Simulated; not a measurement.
# Point defect: Cr on a Sn site in SnS$_{2}$

Computed with DFT PBE, scalar-relativistic, plane waves, PAW. (420 eV cutoff, 3×3×3 k-mesh, Gaussian smearing of 0.01 eV, collinear spin)

Host crystal, relaxed:

```
CELL_PARAMETERS angstrom
3.70312 0.00000 0.00000
-1.85156 3.20700 0.00000
0.00000 0.00000 6.82768
ATOMIC_POSITIONS crystal
Sn 0.00000 0.00000 0.00000
S 0.33333 0.66667 0.21645
S 0.66667 0.33333 0.78355
```

Supercell of 18 atoms, rows in host cell vectors: 0 -2 0; -1 0 1; -2 -1 -1. Atoms relax at the host's cell, keeping the symmetry that the supercell leaves at the site. The cell is small, so energies carry finite-size errors of tenths of an eV. The host's Kohn–Sham gap is 1.53 eV.

Defect: Cr on a Sn site at (0.000, 0.000, 0.000) of the host cell, charge -1.

Give the relaxed supercell.

```xyz
18
Lattice="3.7031 -6.4140 0.0000 -3.7031 0.0000 6.8277 -5.5547 -3.2070 -6.8277" Properties=species:S:1:pos:R:3 pbc="T T T"
Cr   -3.7031   -6.4140    0.0000
Sn   -5.5547   -3.2070    0.0000
Sn   -0.0482   -6.4183   -0.0004
Sn   -1.8716   -3.2433   -0.0008
Sn    1.8998   -3.2027    0.0004
Sn    0.0200    0.0363    0.0008
S    -3.7068   -4.3976    1.3868
S    -1.9624   -7.4281    1.3861
S     0.0232   -4.2709    1.4746
S    -1.8654   -1.0699    1.4571
S    -3.7138   -4.2785   -5.3352
S    -1.7397   -7.4205   -5.4287
S    -1.8747   -5.3501    5.3531
S    -3.6893   -2.1371    5.3706
S    -3.6995   -8.4304   -1.3868
S    -5.4438   -5.3999   -1.3861
S    -1.9634   -5.4075   -1.3990
S    -3.6925   -2.1355   -1.4925
```
Around the defect: 2 S at 2.44 Å, 4 S at 2.45 Å. The run ended with a moment of 3.00 μB, which may not be the ground spin state.

Cost: 4 runs of about 53 core-minutes in all, on Intel Xeon Processor @ 2.50GHz (Skylake/Cascade Lake) (shared hosts).